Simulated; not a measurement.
# Si: the effect of functional

Crystal: Si.

```
CELL_PARAMETERS angstrom
3.85669 0.00000 0.00000
-1.92835 3.33999 0.00000
0.00000 0.00000 6.37456
ATOMIC_POSITIONS crystal
Si 0.66667 0.33333 0.93699
Si 0.33333 0.66667 0.43699
Si 0.66667 0.33333 0.56301
Si 0.33333 0.66667 0.06301
```

This isn't the form of Si at room conditions, which is diamond.

The cell isn't the ideal one: volume scaled by 1.02.

Alike in all runs:

```yaml
Program: an electronic-structure code
Task: single point
Potentials_or_basis: all-electron LAPW, scalar-relativistic
Basis_error_allowed: 0.002 eV/atom
k_mesh: 8 × 8 × 4
Occupations: fermi-dirac, width 0.05 eV
Spin: no spin polarisation
```

```tsv
functional	cutoff	gap on the mesh (eV)	pressure (GPa)	largest force (eV/Å)
LDA	193 eV (chosen from the basis error)	0.36	-3.7	0.02
PBEsol	193 eV (chosen from the basis error)	?	?	?
r2SCAN	192 eV (chosen from the basis error)	0.64	-1.6	0.01
```

Question: What does the run with functional PBEsol give?

Answer: gap on the mesh 0.35 eV; pressure -2.2 GPa; largest force 0.02 eV/Å.

A k mesh can miss the band edges.

Wall times with 4 atoms in the input: LDA single point, 1.6 s; PBEsol single point, 1.6 s; r2SCAN single point, 2 s. They ran on 2 threads of AMD EPYC 9R45 (Zen 5). Each time covers all that its run computed. The hosts were shared, so the times are rough. The program was a development build.
